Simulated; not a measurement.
Perturbing K2CaC2O6

Base: a structure deposited in the COD, ions relaxed with PBE at fixed cell.

```
CELL_PARAMETERS angstrom
2.69110 1.55371 6.05200
-2.69110 1.55371 6.05200
0.00000 -3.10741 6.05200
ATOMIC_POSITIONS crystal
K 0.20937 0.20937 0.20937
K 0.79063 0.79063 0.79063
Ca 0.00000 0.00000 0.00000
C 0.58785 0.58785 0.58785
C 0.41215 0.41215 0.41215
O 0.72626 0.30938 0.72626
O 0.72626 0.72626 0.30938
O 0.30938 0.72626 0.72626
O 0.27374 0.69062 0.27374
O 0.69062 0.27374 0.27374
O 0.27374 0.27374 0.69062
```

Sites (sets of like atoms) are named by element and the number of their first atom in this list.

The numbers come from a DFT calculation (PBE, plane waves and PAW, scalar-relativistic, 420 eV cutoff, Γ-centred 5×5×5 k-points, Fermi–Dirac smearing 0.02 eV).

(1) Variant: z compressed by 3 %, ions relaxed. What happens to the gradients (10²¹ V/m²)?

Results:

(1) 

```tsv
site	atoms	V_zz base	η base	V_zz variant	η variant
K	1, 2	2.20	0.00	2.43	0.00
Ca	3	-0.15	0.00	0.23	0.00
C	4, 5	2.60	0.00	2.57	0.00
O	6, 7, 8, 9, 10, …	12.03	0.98	12.04	0.97
```

The largest change of V_zz is on Ca, from -0.15 to 0.23. In per cent, |V_zz| changes by +10 on K, -1 on C, 0 on O (all sites that start above 0.5). V_zz changes sign on Ca (same axis).

Timing: of two timed runs behind this (inputs of 11 atoms), the shorter took 17 s of wall time and the longer 26 s, on one thread of Intel Xeon 6975P-C (Granite Rapids). Launch command: `dft run input.yaml --threads 1 --pin off --max-ram 3072MiB --backend cpu --events-out ev --progress --plain --runs-dir out`. The hosts were shared, so the times are rough. The program was a development build.
